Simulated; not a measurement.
## Where the states of LuSi2Ru2 lie

```cif
data_structure
_symmetry_space_group_name_H-M 'P 1'
_symmetry_Int_Tables_number 1
_cell_length_a 5.5384
_cell_length_b 5.5384
_cell_length_c 5.5384
_cell_angle_alpha 136.206
_cell_angle_beta 136.206
_cell_angle_gamma 63.662
_cell_volume 80.30
loop_
_atom_site_label
_atom_site_type_symbol
_atom_site_fract_x
_atom_site_fract_y
_atom_site_fract_z
_atom_site_occupancy
Lu1 Lu 0.00000 0.00000 0.00000 1
Si1 Si 0.27800 0.27800 0.00000 1
Si2 Si 0.72200 0.72200 0.00000 1
Ru1 Ru 0.75000 0.25000 0.50000 1
Ru2 Ru 0.25000 0.75000 0.50000 1
```

The runs use the primitive cell with vectors (-2.066, 2.066, 4.705), (2.066, -2.066, 4.705), (2.066, 2.066, -4.705) Å, to which the k mesh refers.

The geometry is COD entry 1521571, unchecked; take it as a test cell.

Spin polarisation is left out, and whether a magnetic state lies lower isn't shown here.

No spin–orbit coupling, which matters for the heavy atoms here.

The calculation used an electronic-structure code, DFT, PBE, all-electron LAPW, scalar-relativistic.

Numerical set-up: a Γ-centred 9×9×12 k mesh, Fermi–Dirac smearing of 0.05 eV, basis error target 1 meV/atom, no spin polarisation; this mesh doesn't keep the crystal's whole symmetry, which leaves small spurious terms.

Which of the resolved shells contributes most within 0.3 eV of the Fermi level?

Ru 4d, with 46 % of all states there; Lu 5d follows with 22 %.

Where is the centre of the filled Ru 4d states between -14 eV and the top of the filled states?

-4.42 eV from the Fermi level.

Tabulate the density of states.

States per eV and cell, averaged over 0.4 eV, from -5.8 to 4.0 eV, with energies (bin centres) from the Fermi level; empty bins are left out. The partial columns, the largest 3 alone, are projections on Löwdin-orthogonalised atomic shells (those that the program's projection atoms carry: the occupied ones and, for some elements, an empty d or f shell; other empty shells have no column), summed over atoms of an element. Weights on diffuse s and p shells depend on that basis and aren't pure angular character.
```csv
E (eV),total,Ru 4d,Lu 4f,Lu 5d
-5.7,8.09,3.32,2.58,0.17
-5.3,35.36,2.66,31.01,0.16
-4.9,4.76,2.44,0.81,0.19
-4.5,2.48,1.46,0.10,0.13
-4.1,2.60,1.68,0.05,0.14
-3.7,2.91,1.83,0.03,0.19
-3.3,3.28,2.11,0.02,0.26
-2.9,3.52,2.69,0.02,0.27
-2.5,5.10,4.08,0.01,0.53
-2.1,3.61,3.07,0.01,0.29
-1.7,1.68,1.39,0.00,0.11
-1.3,0.83,0.44,0.00,0.12
-0.9,1.11,0.42,0.00,0.28
-0.5,2.03,0.56,0.00,0.78
-0.1,3.82,1.72,0.00,0.92
0.3,4.46,1.85,0.00,1.18
0.7,3.34,0.98,0.00,1.33
1.1,2.42,0.62,0.00,1.11
1.5,2.38,0.49,0.00,1.12
1.9,1.94,0.32,0.00,0.84
2.3,2.12,0.29,0.00,0.85
2.7,2.49,0.28,0.00,1.15
3.1,3.44,0.25,0.00,1.96
3.5,2.50,0.23,0.00,1.06
3.9,3.08,0.33,0.00,1.11
```

Run time: the run behind this (5 atoms in its input) took 5.5 min (wall time) on 2 threads (processor not recorded). The program was a development build.
